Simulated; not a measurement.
K2Ge2Pb2O7 — electric field gradients

The cell is a Materials Project structure (computed, not necessarily an observed phase), atoms as given.

```cif
data_K2Ge2Pb2O7
_symmetry_space_group_name_H-M 'P-3'
_symmetry_Int_Tables_number 147
_cell_length_a 5.8856
_cell_length_b 5.8856
_cell_length_c 8.1086
_cell_angle_alpha 90.000
_cell_angle_beta 90.000
_cell_angle_gamma 120.000
loop_
_atom_site_label
_atom_site_type_symbol
_atom_site_symmetry_multiplicity
_atom_site_Wyckoff_symbol
_atom_site_fract_x
_atom_site_fract_y
_atom_site_fract_z
K K 2 d 0.6667 0.3333 0.9204
Ge Ge 2 c 0.0000 0.0000 0.2774
Pb Pb 2 d 0.3333 0.6667 0.6182
O7 O 6 g 0.8201 0.1484 0.2090
O10 O 1 b 0.0000 0.0000 0.5000
```

One atom of each set is listed.

Method: Kohn–Sham DFT, PBE, plane waves and PAW, scalar-relativistic, 420 eV cutoff, Γ-centred 5×5×3 k-points, Fermi–Dirac smearing 0.02 eV.

Conventions: |V_zz| ≥ |V_yy| ≥ |V_xx|, η = (V_xx − V_yy)/V_zz, C_Q = eQV_zz/h.

K-41: I = 3/2, Q = 73.40 mb; ⁷³Ge: I = 9/2, Q = -196.0 mb; 17O: I = 5/2, Q = -25.58 mb. Nuclear quadrupole moments: year-2017 set (Pyykkö).

| site | atoms | first shell | V_xx, V_yy, V_zz (10²¹ V/m²) | η | C_Q (MHz) |
| --- | --- | --- | --- | --- | --- |
| K | 2 | 9 O at 2.91–3.21 Å | -0.22, -0.22, 0.43 | 0.00 | 0.772 |
| Ge | 2 | 4 O at 1.77–1.81 Å | -4.55, -4.55, 9.10 | 0.00 | -43.1 |
| Pb | 2 | 3 O at 2.22 Å | 16.23, 16.23, -32.5 | 0.00 | – |
| O7 | 6 | 1 Ge at 1.77 Å, 1 Pb at 2.22 Å, angle 122°; also 3 K at 2.91–3.21 Å | -1.97, -7.15, 9.12 | 0.57 | -5.64 |
| O10 | 1 | 2 Ge at 1.81 Å, angle 180° | -6.82, -6.82, 13.63 | 0.00 | -8.43 |

An axis of threefold or higher order runs through K, Ge, Pb and O10, so V_zz lies along it and η is zero.

Pb has no stable isotope with a ground-state quadrupole moment in the table, so no C_Q is given.

Spin–orbit coupling is left out, which by the program's warning shifts gradients at and beside heavy atoms such as Pb by some per cent, and by up to a factor of two.

Timing: a run of the calculation behind this (13 atoms in its input) took 42 s of wall time on one thread of Arm Neoverse N1. The command was `dft run input.yaml --threads 1 --pin off --max-ram 2560MiB --backend cpu --events-out ev --progress --plain --runs-dir out`. The host was shared with other jobs. The program was a development build.
